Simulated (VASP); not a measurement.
# SrPd3O4 (Pm-3n) in VASP: a series of runs, part 2 of 2

VASP 6.6.1. The steps go on from the part before.

### Step 3. Band structure, PBEsol, spin-orbit coupling, no magnetisation

The input, INCAR:

```
SYSTEM = SrPd3O4
PREC = Accurate
ENCUT = 520
EDIFF = 1E-6
ISMEAR = 1
SIGMA = 0.1
LREAL = .FALSE.
LASPH = .TRUE.
NELM = 80
ALGO = Normal
ISIF = 2
LWAVE = .FALSE.
LCHARG = .FALSE.
MAGMOM = 0 0 0 0 0 0 0 0 0 0 0 0 0 0 0 0 0 0 0 0 0 0 0 0 0 0 0 0 0 0 0 0 0 0 0 0 0 0 0 0 0 0 0 0 0 0 0 0
LORBIT = 11
LSORBIT = .TRUE.
GGA_COMPAT = .FALSE.
LMAXMIX = 4
GGA = PS
NBANDS = 154
KPAR = 4
```

The input, KPOINTS:

```
regular mesh
0
G
  6 6 6
  0 0 0
```

The input, POSCAR:

```
SrPd3O4                                 
1.0
    5.8062615125      0.0000000000      0.0000000000
    0.0000000000      5.8062615125      0.0000000000
    0.0000000000      0.0000000000      5.8062615125
  Sr              Pd              O             
     2     6     8
Direct
     0.0000000000000000    0.0000000000000000    0.0000000000000000
     0.5000000000000000    0.5000000000000000    0.5000000000000000
     0.2500000000000000    0.0000000000000000    0.5000000000000000
     0.5000000000000000    0.7500000000000000    0.0000000000000000
     0.7500000000000000    0.0000000000000000    0.5000000000000000
     0.5000000000000000    0.2500000000000000    0.0000000000000000
     0.0000000000000000    0.5000000000000000    0.7500000000000000
     0.0000000000000000    0.5000000000000000    0.2500000000000000
     0.2500000000000000    0.2500000000000000    0.2500000000000000
     0.2500000000000000    0.7500000000000000    0.7500000000000000
     0.7500000000000000    0.7500000000000000    0.2500000000000000
     0.7500000000000000    0.2500000000000000    0.7500000000000000
     0.7500000000000000    0.7500000000000000    0.7500000000000000
     0.7500000000000000    0.2500000000000000    0.2500000000000000
     0.2500000000000000    0.2500000000000000    0.7500000000000000
     0.2500000000000000    0.7500000000000000    0.2500000000000000
```

KPOINTS_OPT is that of step 2.

Potentials or basis: VASP PAW PBE potentials, release 64 (Sr_sv, Pd, O).

Run with:

```bash
> cat potpaw_PBE.64/Sr_sv/POTCAR potpaw_PBE.64/Pd/POTCAR potpaw_PBE.64/O/POTCAR > POTCAR
> mpirun -np 4 vasp_ncl > vasp.out
```

OUTCAR:

```text
SYSTEM = SrPd3O4
   PREC = Accurate
   ENCUT = 520
   EDIFF = 1E-6
   ISMEAR = 1
   LREAL = .FALSE.
   LASPH = .TRUE.
   NELM = 80
   ISIF = 2
   LORBIT = 11
   LSORBIT = .TRUE.
   GGA = PS

 ion  position               nearest neighbor table
   1  0.000  0.000  0.000-   9 2.51  10 2.51  11 2.51  12 2.51  13 2.51  14 2.51  15 2.51  16 2.51
                             5 3.25   6 3.25   7 3.25   8 3.25   3 3.25   4 3.25   3 3.25   5 3.25
   2  0.500  0.500  0.500-   9 2.51  10 2.51  11 2.51  12 2.51  13 2.51  14 2.51  15 2.51  16 2.51
                             5 3.25   6 3.25   7 3.25   8 3.25   3 3.25   4 3.25   4 3.25   6 3.25
   3  0.250  0.000  0.500-   9 2.05  10 2.05  15 2.05  16 2.05   5 2.90   5 2.90   1 3.25   1 3.25
                             2 3.25   2 3.25
   4  0.500  0.750  0.000-  10 2.05  11 2.05  13 2.05  16 2.05   6 2.90   6 2.90   1 3.25   2 3.25
                             2 3.25   1 3.25
   5  0.750  0.000  0.500-  11 2.05  12 2.05  13 2.05  14 2.05   3 2.90   3 2.90   1 3.25   1 3.25
                             2 3.25   2 3.25
   6  0.500  0.250  0.000-   9 2.05  12 2.05  14 2.05  15 2.05   4 2.90   4 2.90   1 3.25   2 3.25
                             2 3.25   1 3.25
   7  0.000  0.500  0.750-  10 2.05  12 2.05  13 2.05  15 2.05   8 2.90   8 2.90   1 3.25   2 3.25
                             1 3.25   2 3.25
   8  0.000  0.500  0.250-   9 2.05  11 2.05  14 2.05  16 2.05   7 2.90   7 2.90   1 3.25   2 3.25
                             1 3.25   2 3.25
   9  0.250  0.250  0.250-   3 2.05   6 2.05   8 2.05   2 2.51   1 2.51
  10  0.250  0.750  0.750-   3 2.05   4 2.05   7 2.05   2 2.51   1 2.51
  11  0.750  0.750  0.250-   4 2.05   5 2.05   8 2.05   2 2.51   1 2.51
  12  0.750  0.250  0.750-   5 2.05   6 2.05   7 2.05   2 2.51   1 2.51
  13  0.750  0.750  0.750-   4 2.05   5 2.05   7 2.05   2 2.51   1 2.51
  14  0.750  0.250  0.250-   5 2.05   6 2.05   8 2.05   2 2.51   1 2.51
  15  0.250  0.250  0.750-   3 2.05   6 2.05   7 2.05   2 2.51   1 2.51
  16  0.250  0.750  0.250-   3 2.05   4 2.05   8 2.05   2 2.51   1 2.51

  LATTYP: Found a simple cubic cell.
 ALAT       =     5.8062615125

  Lattice vectors:

 A1 = (   5.8062615125,   0.0000000000,   0.0000000000)
 A2 = (   0.0000000000,   5.8062615125,   0.0000000000)
 A3 = (   0.0000000000,   0.0000000000,   5.8062615125)

Analysis of symmetry for initial positions (statically):
=====================================================================
 Subroutine PRICEL returns:
 Original cell was already a primitive cell.

 Routine SETGRP: Setting up the symmetry group for a
 simple cubic supercell.

 Subroutine GETGRP returns: Found 48 space group operations
 (whereof 24 operations were pure point group operations)
 out of a pool of 48 trial point group operations.

The static configuration has the point symmetry T_h .
 The point group associated with its full space group is O_h .

Analysis of symmetry for dynamics (positions and initial velocities):
=====================================================================
 Subroutine PRICEL returns:
 Original cell was already a primitive cell.

 Routine SETGRP: Setting up the symmetry group for a
 simple cubic supercell.

 Subroutine GETGRP returns: Found 48 space group operations
 (whereof 24 operations were pure point group operations)
 out of a pool of 48 trial point group operations.

The dynamic configuration has the point symmetry T_h .
[... 3064 lines left out ...]
  -------------------------------------------------------------------------------------
  Total        0.2471624      0.2471624      0.2471624     -0.0000000      0.0000000      0.0000000
  in kB        2.0230339      2.0230339      2.0230339     -0.0000000      0.0000000      0.0000000
  external PRESSURE =       2.0230339 kB  Pullay stress =       0.0000000 kB

 VOLUME and BASIS-vectors are now :
 -----------------------------------------------------------------------------
  energy-cutoff  :      520.00
  volume of cell :      195.74
      direct lattice vectors                 reciprocal lattice vectors
     5.806261512  0.000000000  0.000000000     0.172227861  0.000000000  0.000000000
     0.000000000  5.806261512  0.000000000     0.000000000  0.172227861  0.000000000
     0.000000000  0.000000000  5.806261512     0.000000000  0.000000000  0.172227861

 POSITION                                       TOTAL-FORCE (eV/Angst)
 -----------------------------------------------------------------------------------
      0.00000      0.00000      0.00000         0.000000      0.000000      0.000000
      2.90313      2.90313      2.90313         0.000000      0.000000      0.000000
      1.45157      0.00000      2.90313        -0.000000      0.000000      0.000000
      2.90313      4.35470      0.00000        -0.000000     -0.000000      0.000000
      4.35470      0.00000      2.90313         0.000000     -0.000000      0.000000
      2.90313      1.45157      0.00000         0.000000      0.000000      0.000000
[... 8 lines left out ...]
      1.45157      1.45157      4.35470        -0.000000     -0.000000     -0.000000
      1.45157      4.35470      1.45157        -0.000000     -0.000000      0.000000
 -----------------------------------------------------------------------------------
    total drift:                                0.000000     -0.000000     -0.000000

  FREE ENERGIE OF THE ION-ELECTRON SYSTEM (eV)
  ---------------------------------------------------
  free  energy   TOTEN  =      -100.8936139610 eV

  energy  without entropy=     -100.8932228426  energy(sigma->0) =     -100.89348359

 Spin-Orbit-Coupling matrix elements

 Ion:    1  E_soc:     -0.1761706
 l=   1
     0.0000000    -0.0293388    -0.0293388
    -0.0293388     0.0000000    -0.0293388
    -0.0293388    -0.0293388     0.0000000
 l=   2
     0.0000000    -0.0000073     0.0000000    -0.0000073    -0.0000157
    -0.0000073     0.0000000    -0.0000103    -0.0000073    -0.0000054
     0.0000000    -0.0000103     0.0000000    -0.0000133     0.0000000
    -0.0000073    -0.0000073    -0.0000133     0.0000000    -0.0000024
    -0.0000157    -0.0000054     0.0000000    -0.0000024     0.0000000
 l=   3
     0.0000000     0.0000000     0.0000000     0.0000000     0.0000000     0.0000000     0.0000000
     0.0000000     0.0000000     0.0000000     0.0000000     0.0000000     0.0000000     0.0000000
     0.0000000     0.0000000     0.0000000     0.0000000     0.0000000     0.0000000     0.0000000
     0.0000000     0.0000000     0.0000000     0.0000000     0.0000000     0.0000000     0.0000000
[... 289 lines left out ...]
 l=   2
     0.0000000     0.0000000     0.0000000     0.0000000     0.0000000
     0.0000000     0.0000000     0.0000000     0.0000000     0.0000000
     0.0000000     0.0000000     0.0000000     0.0000000     0.0000000
     0.0000000     0.0000000     0.0000000     0.0000000     0.0000000
     0.0000000     0.0000000     0.0000000     0.0000000     0.0000000
 l=   3
     0.0000000     0.0000000     0.0000000     0.0000000     0.0000000     0.0000000     0.0000000
     0.0000000     0.0000000     0.0000000     0.0000000     0.0000000     0.0000000     0.0000000
     0.0000000     0.0000000     0.0000000     0.0000000     0.0000000     0.0000000     0.0000000
     0.0000000     0.0000000     0.0000000     0.0000000     0.0000000     0.0000000     0.0000000
     0.0000000     0.0000000     0.0000000     0.0000000     0.0000000     0.0000000     0.0000000
     0.0000000     0.0000000     0.0000000     0.0000000     0.0000000     0.0000000     0.0000000
     0.0000000     0.0000000     0.0000000     0.0000000     0.0000000     0.0000000     0.0000000

 total charge

# of ion       s       p       d       tot
------------------------------------------
    1        2.013   5.825   0.301   8.139
    2        2.013   5.825   0.301   8.139
    3        0.462   0.551   8.424   9.436
    4        0.462   0.551   8.424   9.436
    5        0.462   0.551   8.424   9.436
    6        0.462   0.551   8.424   9.436
[... 8 lines left out ...]
   15        1.556   3.384   0.000   4.940
   16        1.556   3.384   0.000   4.940
--------------------------------------------------
tot         19.242  42.027  51.144 112.413

 magnetization (x)

# of ion       s       p       d       tot
------------------------------------------
    1        0.000  -0.000  -0.000  -0.000
    2       -0.000  -0.000   0.000   0.000
    3        0.000   0.000   0.000   0.000
    4        0.000   0.000   0.000   0.000
    5        0.000   0.000  -0.000  -0.000
    6        0.000  -0.000   0.000   0.000
[... 8 lines left out ...]
   15       -0.000   0.000   0.000   0.000
   16        0.000   0.000   0.000   0.000
--------------------------------------------------
tot          0.000   0.000  -0.000   0.000

 magnetization (y)

# of ion       s       p       d       tot
------------------------------------------
    1        0.000  -0.000  -0.000  -0.000
    2        0.000   0.000   0.000   0.000
    3        0.000   0.000   0.000   0.000
    4        0.000   0.000   0.000   0.000
    5        0.000   0.000   0.000   0.000
    6        0.000   0.000   0.000   0.000
[... 8 lines left out ...]
   15        0.000   0.000   0.000   0.000
   16        0.000   0.000   0.000   0.000
--------------------------------------------------
tot          0.000   0.000   0.000   0.000

 magnetization (z)

# of ion       s       p       d       tot
------------------------------------------
    1        0.000   0.000   0.000   0.000
    2        0.000  -0.000   0.000   0.000
    3        0.000   0.000   0.000   0.000
    4        0.000   0.000   0.000   0.000
    5        0.000   0.000   0.000   0.000
    6        0.000  -0.000   0.000  -0.000
[... 8 lines left out ...]
   15       -0.000   0.000   0.000  -0.000
   16        0.000   0.000   0.000   0.000
--------------------------------------------------
tot          0.000  -0.000  -0.000  -0.000
```

Wall time 29 min (4 MPI ranks of Intel Xeon 6975P-C (Granite Rapids), shared host); peak memory 1.8 GiB.

Results:

```yaml
Free_energy: -100.8936 eV
Pressure: 0.2 GPa
Valence_electrons_inside_the_program's_atomic_spheres: Sr 8.14; Pd 9.44; O 4.94
```

Caveat: the PAW data sets were made with another functional, which shifts forces and pressure a little.

### Step 4. Density of states, PBEsol

POSCAR is that of step 3.

The input, INCAR.step1:

```
PREC = Accurate ; ENCUT = 520
EDIFF = 1E-6 ; ISMEAR = 1
SIGMA = 0.1 ; LREAL = F
LASPH = T ; NELM = 80
ALGO = Normal ; ISIF = 2
LWAVE = F ; LCHARG = T
LMAXMIX = 4 ; GGA = PS
KPAR = 4
```

The input, KPOINTS.step1:

```
regular mesh
0
Gamma
  6 6 6
```

The input, INCAR.step2:

```
PREC = Accurate ; ENCUT = 520
EDIFF = 1E-6 ; ISMEAR = -5
SIGMA = 0.1 ; LREAL = F
LASPH = T ; NELM = 80
ALGO = Normal ; ISIF = 2
LWAVE = F ; LCHARG = F
LMAXMIX = 4 ; GGA = PS
LORBIT = 11 ; KPAR = 4
NEDOS = 2001 ; ICHARG = 11
```

The input, KPOINTS.step2:

```
regular mesh
0
Gamma
  9 9 9
```

Potentials or basis: VASP PAW PBE potentials, release 64 (Sr_sv, Pd, O).

Run with:

```bash
> cat potpaw_PBE.64/Sr_sv/POTCAR potpaw_PBE.64/Pd/POTCAR potpaw_PBE.64/O/POTCAR > POTCAR
> cp INCAR.step1 INCAR
> cp KPOINTS.step1 KPOINTS
> mpirun -np 4 vasp_std > vasp.out
> cp INCAR.step2 INCAR
> cp KPOINTS.step2 KPOINTS
> mpirun -np 4 vasp_std > vasp.out
```

OUTCAR:

```text
PREC = Accurate
   ENCUT = 520
   EDIFF = 1E-6
   ISMEAR = -5
   LREAL = F
   LASPH = T
   NELM = 80
   ISIF = 2
   GGA = PS
   LORBIT = 11
   ICHARG = 11

 ion  position               nearest neighbor table
   1  0.000  0.000  0.000-   9 2.51  10 2.51  11 2.51  12 2.51  13 2.51  14 2.51  15 2.51  16 2.51
                             5 3.25   6 3.25   7 3.25   8 3.25   3 3.25   4 3.25   3 3.25   5 3.25
   2  0.500  0.500  0.500-   9 2.51  10 2.51  11 2.51  12 2.51  13 2.51  14 2.51  15 2.51  16 2.51
                             5 3.25   6 3.25   7 3.25   8 3.25   3 3.25   4 3.25   4 3.25   6 3.25
   3  0.250  0.000  0.500-   9 2.05  10 2.05  15 2.05  16 2.05   5 2.90   5 2.90   1 3.25   1 3.25
                             2 3.25   2 3.25
   4  0.500  0.750  0.000-  10 2.05  11 2.05  13 2.05  16 2.05   6 2.90   6 2.90   1 3.25   2 3.25
                             2 3.25   1 3.25
   5  0.750  0.000  0.500-  11 2.05  12 2.05  13 2.05  14 2.05   3 2.90   3 2.90   1 3.25   1 3.25
                             2 3.25   2 3.25
   6  0.500  0.250  0.000-   9 2.05  12 2.05  14 2.05  15 2.05   4 2.90   4 2.90   1 3.25   2 3.25
                             2 3.25   1 3.25
   7  0.000  0.500  0.750-  10 2.05  12 2.05  13 2.05  15 2.05   8 2.90   8 2.90   1 3.25   2 3.25
                             1 3.25   2 3.25
   8  0.000  0.500  0.250-   9 2.05  11 2.05  14 2.05  16 2.05   7 2.90   7 2.90   1 3.25   2 3.25
                             1 3.25   2 3.25
   9  0.250  0.250  0.250-   3 2.05   6 2.05   8 2.05   2 2.51   1 2.51
  10  0.250  0.750  0.750-   3 2.05   4 2.05   7 2.05   2 2.51   1 2.51
  11  0.750  0.750  0.250-   4 2.05   5 2.05   8 2.05   2 2.51   1 2.51
  12  0.750  0.250  0.750-   5 2.05   6 2.05   7 2.05   2 2.51   1 2.51
  13  0.750  0.750  0.750-   4 2.05   5 2.05   7 2.05   2 2.51   1 2.51
  14  0.750  0.250  0.250-   5 2.05   6 2.05   8 2.05   2 2.51   1 2.51
  15  0.250  0.250  0.750-   3 2.05   6 2.05   7 2.05   2 2.51   1 2.51
  16  0.250  0.750  0.250-   3 2.05   4 2.05   8 2.05   2 2.51   1 2.51

  LATTYP: Found a simple cubic cell.
 ALAT       =     5.8062615125

  Lattice vectors:

 A1 = (   5.8062615125,   0.0000000000,   0.0000000000)
 A2 = (   0.0000000000,   5.8062615125,   0.0000000000)
 A3 = (   0.0000000000,   0.0000000000,   5.8062615125)

Analysis of symmetry for initial positions (statically):
=====================================================================
 Subroutine PRICEL returns:
[... 203 lines left out ...]

 E-fermi :   6.5243     XC(G=0): -12.2119

 val. band max:        6.6154346874   @ k =   0.0000   0.0000   0.0000
 cond. band min:       6.4825860532   @ k =   0.3333   0.0000   0.0000
 fundamental gap:     -0.1328486342
 Fermi energy:         6.5242539644

 k-point     1 :       0.0000    0.0000    0.0000
  band No.  band energies     occupation
      1     -26.3967      2.00000
      2     -26.3813      2.00000
      3     -12.6758      2.00000
      4     -12.4872      2.00000
      5     -12.4872      2.00000
      6     -12.4872      2.00000
[... 1885 lines left out ...]
     75      12.1279      0.00000
     76      12.4612      0.00000

 [... further k-points ...]

------------------------ aborting loop because EDIFF is reached ----------------------------------------

  FORCE on cell =-STRESS in cart. coord.  units (eV):
  Direction    XX          YY          ZZ          XY          YZ          ZX
  --------------------------------------------------------------------------------------
  -------------------------------------------------------------------------------------
  Total        0.1808907      0.1808907      0.1808907      0.0000000     -0.0000000      0.0000000
  in kB        1.4805979      1.4805979      1.4805979      0.0000000     -0.0000000      0.0000000
  external PRESSURE =       1.4805979 kB  Pullay stress =       0.0000000 kB

 VOLUME and BASIS-vectors are now :
 -----------------------------------------------------------------------------
  energy-cutoff  :      520.00
  volume of cell :      195.74
      direct lattice vectors                 reciprocal lattice vectors
     5.806261512  0.000000000  0.000000000     0.172227861  0.000000000  0.000000000
     0.000000000  5.806261512  0.000000000     0.000000000  0.172227861  0.000000000
     0.000000000  0.000000000  5.806261512     0.000000000  0.000000000  0.172227861

 POSITION                                       TOTAL-FORCE (eV/Angst)
 -----------------------------------------------------------------------------------
      0.00000      0.00000      0.00000         0.000000      0.000000      0.000000
      2.90313      2.90313      2.90313         0.000000      0.000000      0.000000
      1.45157      0.00000      2.90313        -0.000000     -0.000000      0.000000
      2.90313      4.35470      0.00000        -0.000000      0.000000      0.000000
      4.35470      0.00000      2.90313         0.000000     -0.000000     -0.000000
      2.90313      1.45157      0.00000        -0.000000      0.000000     -0.000000
[... 8 lines left out ...]
      1.45157      1.45157      4.35470        -0.000000      0.000000      0.000000
      1.45157      4.35470      1.45157        -0.000000      0.000000      0.000000
 -----------------------------------------------------------------------------------
    total drift:                                0.000000     -0.000000      0.000000

  FREE ENERGIE OF THE ION-ELECTRON SYSTEM (eV)
  ---------------------------------------------------
  free  energy   TOTEN  =      -100.4551180149 eV

  energy  without entropy=     -100.4551180149  energy(sigma->0) =     -100.45511801

 total charge

# of ion       s       p       d       tot
------------------------------------------
    1        2.013   5.805   0.301   8.118
    2        2.013   5.805   0.301   8.118
    3        0.461   0.550   8.427   9.438
    4        0.461   0.550   8.427   9.438
    5        0.461   0.550   8.427   9.438
    6        0.461   0.550   8.427   9.438
[... 8 lines left out ...]
   15        1.556   3.383   0.000   4.939
   16        1.556   3.383   0.000   4.939
--------------------------------------------------
tot         19.239  41.970  51.166 112.375
```

Run time: 1.9 min. Hardware: 4 MPI ranks of Intel Xeon 6975P-C (Granite Rapids), shared host; peak memory 0.55 GiB.

Results:

```
Valence electrons inside the program's atomic spheres : Sr 8.12; Pd 9.44; O 4.94
```

Levels at points of the mesh, in eV from the Fermi level:
```csv
k point,band 62,band 63,band 64,band 65,band 66,band 67
"(0.00, 0.00, 0.00)",-0.61,0.09,0.09,0.09,1.72,1.72
```

States per cell in windows of 1 eV (zero at the Fermi level; states under -8 eV left out):
```tsv
from (eV)	total	Pd3_d	Pd4_d	Pd5_d	Pd6_d	Pd7_d	Pd8_d
-8.0	2.22	0.11	0.11	0.11	0.11	0.11	0.11
-7.0	13.94	0.86	0.86	0.86	0.86	0.86	0.86
-6.0	11.15	0.54	0.54	0.54	0.54	0.54	0.54
-5.0	13.86	0.71	0.71	0.71	0.71	0.71	0.71
-4.0	12.20	0.88	0.88	0.88	0.88	0.88	0.88
-3.0	18.63	2.43	2.43	2.43	2.43	2.43	2.43
-2.0	16.58	1.89	1.89	1.89	1.89	1.89	1.89
-1.0	8.22	0.90	0.90	0.90	0.90	0.90	0.90
0.0	4.35	0.44	0.44	0.44	0.44	0.44	0.44
1.0	5.11	0.47	0.47	0.47	0.47	0.47	0.47
2.0	2.78	0.23	0.23	0.23	0.23	0.23	0.23
3.0	1.75	0.04	0.04	0.04	0.04	0.04	0.04
4.0	4.17	0.09	0.09	0.09	0.09	0.09	0.09
5.0	4.98	0.13	0.13	0.13	0.13	0.13	0.13
6.0	0.85	0.02	0.02	0.02	0.02	0.02	0.02
7.0	0.00	0.00	0.00	0.00	0.00	0.00	0.00
```

Caveat: the PAW data sets were made with another functional, which shifts forces and pressure a little; tetrahedron occupations give inexact forces and stress in metals.

### Step 5. Overview

```csv
task,spin,k mesh for the DOS,occupations for the DOS,pressure (GPa)
band structure,off,-,-,0.1
band structure,"SOC, no magnetisation",-,-,0.2
density of states,off,9 × 9 × 9,tetrahedron,-
```

Alike in all rows: level PBEsol; potentials or basis VASP PAW PBE potentials, release 64 (Sr_sv, Pd, O); cell as given; k mesh 6 × 6 × 6; cutoff (eV) 520; smearing methfessel-paxton 0.1 eV.

Caveats: the PAW data sets were made with another functional, which shifts forces and pressure a little; tetrahedron occupations give inexact forces and stress in metals (some runs).

Absolute energies hang on the potentials; compare differences alone.

### Step 6. How close it comes

Step 2. A measured gap of SrPd3O4 is 0.22 eV (from transport; ceramic; quoted in “Electron-phonon coupling in APd3O4: A = Ca, Sr, and Sr0.85Li0.15”, 2020, arxiv:2010.08813); the calculated 0.00 eV misses it by -0.22 eV. Spin-orbit coupling on Pd, Sr is left out. The value is that of PBEsol, without temperature or zero-point motion. Semilocal functionals fall short of measured gaps as a rule.
